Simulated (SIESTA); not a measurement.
# AlGaP2 under changes of volume

One of the cells (20.379 Å³/atom); the others are scaled copies at fixed shape and fractional positions:

```
Ga P Al
1.0
     3.86549    0.00000    0.00000
     0.00000    3.86549    0.00000
     0.00000    0.00000    5.45561
Ga P Al
1 2 1
Direct
  0.00000 0.00000 0.00000
  0.50000 0.00000 0.74961
  0.00000 0.50000 0.25039
  0.50000 0.50000 0.50000
```

The cell comes from a database or a generator and needn't be the stable form of this composition.

- Program: SIESTA 5.4.2
- Functional: PBEsol
- Potentials or basis: PseudoDojo 0.4 standard (PBEsol files)
- Basis: DZP (energy shift 0.003 Ry; two zetas on semicore shells)
- Grid cutoff: 800 Ry
- Energy shift: 0.003 Ry
- k mesh: 7 × 7 × 5
- Occupations: fermi-dirac, width 0.05 eV
- Spin: no spin polarisation

| volume (Å³/atom) | energy over the lowest point (meV/atom) | pressure (GPa) | gap on the mesh (eV) | largest force (eV/Å) |
| --- | --- | --- | --- | --- |
| 19.157 | 25.38 | 6.5 | 1.39 | 0.074 |
| 19.564 | 11.65 | 4.3 | 1.43 | 0.065 |
| 19.972 | 3.38 | 2.3 | 1.47 | 0.057 |
| 20.379 | 0.00 | 0.4 | 1.50 | 0.047 |
| 20.787 | ? | ? | ? | ? |
| 21.195 | 6.10 | -2.7 | 1.56 | 0.026 |
| 21.602 | 14.76 | -4.1 | 1.58 | 0.017 |

Problem. What does the run at 20.787 Å³/atom give?

Solution. Energy over the lowest point 1.06 meV/atom; pressure -1.2 GPa; gap on the mesh 1.53 eV; largest force 0.036 eV/Å.

Worked out: A Birch-Murnaghan fit of order 3 (a polynomial in V^(-2/3)) to the other rows has its minimum at 20.48 Å³/atom with B0 = V·E''(V) = 85 GPa and B' = 4.2 at fixed shape and positions, which overstates the stiffness. It gives 1.05 meV/atom at 20.787 Å³/atom, against the run's 1.06, and -dE/dV = -1.2 GPa, against -1.2. A straight line through the other rows of the gap, of slope 1.58 eV per unit of ln V, gives 1.53 eV, against the run's 1.53.

Energies are extrapolated to zero smearing.

Caveats: an odd mesh through Γ misses points on the zone boundary, where band edges often lie; the basis of atomic orbitals isn't converged, which shifts pressures, moduli and gaps. Spin-orbit coupling on Ga is left out.

Cost: 7 timed runs behind this (PBEsol single point; inputs of 4 atoms) took 2 to 2.2 min of wall time each (median 2.1 min), on one thread of Intel Xeon 6975P-C (Granite Rapids). Launch command of the longest: `siesta AlGaP2.fdf > AlGaP2.out 2>&1`. The hosts were shared with other jobs.
